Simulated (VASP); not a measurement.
Here is a VASP 6.6.1 calculation.

File INCAR:

```
PREC = Accurate
ENCUT = 520
EDIFF = 1E-6
ISMEAR = -1
SIGMA = 0.01
LREAL = Auto
LASPH = T
NELM = 80
ALGO = Fast
ISIF = 2
LWAVE = F
LCHARG = T
GGA = PE
LELF = T
LVHAR = T
NBANDS = 124
```

KPOINTS

```
Automatic mesh
0
Gamma
  3 3 2
```

POSCAR

```
CaMg11F24
1.0
    4.6250000000      4.6250000000      0.0000000000
   -4.6250000000      4.6250000000      0.0000000000
    0.0000000000      0.0000000000      9.1560000000
Ca Mg F
1 11 24
Direct
    0.0000000000      0.0000000000      0.0000000000
    0.0000000000      0.0000000000      0.3402532032
    0.0000000000      0.0000000000      0.6597467968
    0.5000000000      0.5000000000      0.0000000000
    0.5000000000      0.5000000000      0.3345219456
    0.5000000000      0.5000000000      0.6654780544
    0.5000000000      0.0000000000      0.1709382878
    0.5000000000      0.0000000000      0.5000000000
    0.5000000000      0.0000000000      0.8290617122
    0.0000000000      0.5000000000      0.1716356318
    0.0000000000      0.5000000000      0.5000000000
    0.0000000000      0.5000000000      0.8283643682
    0.3202765647      0.0000000000      0.0000000000
    0.3027831120      0.0000000000      0.3348717093
    0.3027831120      0.0000000000      0.6651282907
    0.8057932103      0.5000000000      0.0000000000
    0.8001634555      0.5000000000      0.3365026376
    0.8001634555      0.5000000000      0.6634973624
    0.5000000000      0.3035595167      0.1673212637
    0.5000000000      0.3016039882      0.5000000000
    0.5000000000      0.3035595167      0.8326787363
    0.0000000000      0.7931411660      0.1864759252
    0.0000000000      0.8011493815      0.5000000000
    0.0000000000      0.7931411660      0.8135240748
    0.6797234353      0.0000000000      0.0000000000
    0.6972168880      0.0000000000      0.3348717093
    0.6972168880      0.0000000000      0.6651282907
    0.1942067897      0.5000000000      0.0000000000
    0.1998365445      0.5000000000      0.3365026376
    0.1998365445      0.5000000000      0.6634973624
    0.5000000000      0.6964404833      0.1673212637
    0.5000000000      0.6983960118      0.5000000000
    0.5000000000      0.6964404833      0.8326787363
    0.0000000000      0.2068588340      0.1864759252
    0.0000000000      0.1988506185      0.5000000000
    0.0000000000      0.2068588340      0.8135240748
```

Potentials or basis: VASP PAW PBE potentials, release 64 (Ca_sv, Mg, F).

Command:

```sh
$ cat potpaw_PBE.64/Ca_sv/POTCAR potpaw_PBE.64/Mg/POTCAR potpaw_PBE.64/F/POTCAR > POTCAR
$ mpirun -np 1 vasp_std > vasp.out
```

Problem. Estimate the pressure.

Solution. 7.7 GPa.

Problem. Estimate the band gap on the k mesh.

Solution. 7.22 eV, direct.

Forces on the atoms (eV/Å):
```
Ca   0.000  0.000  0.000
Mg   0.000  0.000  0.002
Mg   0.000  0.000 -0.002
Mg   0.000  0.000  0.000
Mg   0.000  0.000  0.002
Mg   0.000  0.000 -0.002
Mg   0.000  0.000 -0.005
Mg   0.000  0.000  0.000
Mg   0.000  0.000  0.005
Mg   0.000  0.000  0.007
Mg   0.000  0.000  0.000
Mg   0.000  0.000 -0.007
F    0.073  0.073  0.000
F    0.002  0.002 -0.004
F    0.002  0.002  0.004
F   -0.002 -0.002  0.000
F    0.001  0.001 -0.001
F    0.001  0.001  0.001
F   -0.001  0.001  0.001
F    0.000  0.000  0.000
F   -0.001  0.001 -0.001
F    0.030 -0.030  0.061
F    0.001 -0.001  0.000
F    0.030 -0.030 -0.061
F   -0.073 -0.073  0.000
F   -0.002 -0.002 -0.004
F   -0.002 -0.002  0.004
F    0.002  0.002  0.000
F   -0.001 -0.001 -0.001
F   -0.001 -0.001  0.001
F    0.001 -0.001  0.001
F    0.000  0.000  0.000
F    0.001 -0.001 -0.001
F   -0.030  0.030  0.061
F   -0.001  0.001  0.000
F   -0.030  0.030 -0.061
```

As with any semilocal functional, this PBE gap is likely too small.

Timing: the PBE single point behind this (36 atoms in its input) needed 8.3 min of wall time on one MPI rank of Intel Xeon 6975P-C (Granite Rapids). The host was shared with other jobs, which can slow a run.
